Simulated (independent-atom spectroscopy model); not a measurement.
CaMg₂As₂: electron backscattering and penetration

Material: CaMg₂As₂, density 3.406 g/cm³ (from a cell in the Crystallography Open Database). Monte Carlo simulation with 6000 electron tracks, free-atom Dirac elastic cross sections and the Joy-Luo stopping power; no straggling, secondaries or channelling.

Beam tilt 0° from the normal.

```
beam (keV)  backscatter coefficient  mean exit energy / beam energy  depth holding 99 % of tracks (nm)  median deposition depth (nm)  radius holding 90 % of exits (nm)
         3                     0.27                            0.68                                130                            40                                 65
         5                     0.27                            0.67                                280                            89                                150
        15                     0.27                            0.67                               1600                           530                                960
```

Run: 0.84 s of CPU time on 1 thread of Intel(R) Xeon(R) Processor @ 2.60GHz (shared host), peak memory 0.87 GiB.
